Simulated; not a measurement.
AgO: convergence with ecutrho ratio

Input of the first run (ecutrho ratio 4); the others differ in this setting and in those tied to it:

Contents of input.yaml:

```yaml
crystal:
  lattice:
    - [0.0, 2.408, 2.408]
    - [2.408, 0.0, 2.408]
    - [2.408, 2.408, 0.0]
  atoms:
    - { symbol: Ag, position: [0.015586, -0.012076, -0.012723] }
    - { symbol: O, position: [0.74826, 0.74393, 0.748859] }
hamiltonian:
  xc: r2scan
  pseudopotentials: { kind: paw, level: accurate }
kpoints:
  mp_grid: { grid: [7, 7, 7] }
scf:
  occupations: { method: gaussian, width: 0.05 }
output:
  forces: true
  stress: true
  eigenvalues: true
basis:
  ecutrho_ratio: 4
```

Potentials or basis: built-in PAW earlier set.

The run is started by

```bash
$ dft run input.yaml --threads 2 --pin off --max-ram 5632MiB --backend cpu --events-out ev --progress --plain --runs-dir out
```

The cell isn't the ideal one: atoms moved at random, drawn with an rms of 0.05 Å.

Hardware: 2 threads of Intel(R) Xeon(R) Processor @ 2.50GHz (Skylake/Cascade Lake), with other jobs on the host.

```csv
ecutrho ratio,"energy less the tightest run, at zero smearing (meV/atom)",SCF cycles,CPU time (s),peak memory (GiB)
4,0.00,8,83,0.71
5,0.00,8,82,0.8
6,0.00,8,90,0.95
8,0.00,8,90,1
10,0.00,8,98,1.3
12,0.00,8,110,1.6
```

Against the tightest run, the energy stays within 1 meV/atom from 4 on. The tightest run that finished is the yardstick and may itself not be fully converged.

Caveat, for the tightest run too: an odd number of electrons without spin polarisation forces a metal; a magnetic or distorted state may lie lower.
